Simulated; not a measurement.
**Electron masses and the choice of a transistor channel**

Plane-wave DFT, PBE, scalar-relativistic PAW potentials, cutoff 420 eV, no spin-orbit coupling; no spin polarisation. Relaxed crystals whose conduction band edge is a single valley at Γ; masses by central differences along the Cartesian axes of the standard setting. A star marks a structure that wasn't matched here to a measured phase, so it may never have been made and needn't be stable; unstarred phases aren't always the most stable ones.

```tsv
crystal	gap (eV)	gap kind	m_x	m_y	m_z (mₑ)
ZnO (P6_3mc)	0.74	direct	0.137	0.137	0.138
InP (F-43m)	0.44	direct	0.039	0.039	0.039
ZnSe (F-43m)	1.15	direct	0.0906	0.0906	0.0906
ZnS (P3m1)*	2.03	direct	0.17	0.17	0.166
MgO (Fm-3m)	4.46	direct	0.337	0.337	0.337
In₂S₃ (R-3c)	0.25	indirect	0.06	0.06	0.0617
```

Q: Take a film 5 nm thick, normal along z, current along x, at 300 K. Work out the injection velocity, the density-of-states capacitance and the confinement shift.

A: For a non-degenerate gas v_T = √(2k_BT/πm_x) = 5.38×10⁶ cm/s ÷ √(m_x/mₑ); one valley with both spins has C_Q = e²√(m_x m_y)/πħ² = 66.9 μF/cm² × √(m_x m_y)/mₑ; hard walls lift the first subband by ħ²π²/(2m_z t²) = 376 meV nm² ÷ (t² m_z/mₑ).
| crystal | v_T (10⁷ cm/s) | C_Q (μF/cm²) | shift (meV) |
| --- | --- | --- | --- |
| ZnO (P6_3mc) | 1.45 | 9.2 | 109 |
| InP (F-43m) | 2.72 | 2.6 | 386 |
| ZnSe (F-43m) | 1.79 | 6.1 | 166 |
| ZnS (P3m1)* | 1.30 | 11.4 | 91 |
| MgO (Fm-3m) | 0.93 | 22.5 | 45 |
| In₂S₃ (R-3c) | 2.20 | 4.0 | 244 |

Q: With a gate oxide of 1 nm equivalent thickness (3.45 μF/cm²), which gives the most current per gate overdrive in the ballistic limit?

A: The gate capacitance is the series value C_G = 1/(1/C_ox + 1/C_Q), and the current goes as C_G v_T: In₂S₃ (R-3c) 1.00, InP (F-43m) 0.99, ZnSe (F-43m) 0.96, ZnO (P6_3mc) 0.89, ZnS (P3m1)* 0.85, MgO (Fm-3m) 0.68 (relative). For an isotropic mass C_G v_T peaks where C_Q = C_ox, at about 0.05 mₑ. This measure doesn't part those within 10 % of the top value: In₂S₃ (R-3c), InP (F-43m), ZnSe (F-43m). C_Q is the degenerate value and v_T the non-degenerate one; at high drain bias only forward-going states fill, which halves C_Q, while degeneracy raises the velocity, so values within about 10 % of each other aren't ranked. Scattering and the charge centroid are left out, and so are side valleys, which confinement lifts less and can make the lowest. Members with gaps over 3 eV here are hard to dope and contact. Where the shift is over a third of the gap (InP (F-43m), In₂S₃ (R-3c)) the band isn't parabolic that far up, so the true shift is smaller and the mass larger. Semilocal functionals give gaps too small and so, as a rule, masses too light.

Cost: about 47 core-minutes for the runs cited, on Arm Neoverse V1, Intel Xeon Processor @ 2.50GHz (Skylake/Cascade Lake), AMD EPYC 9R45 (Zen 5) (shared hosts).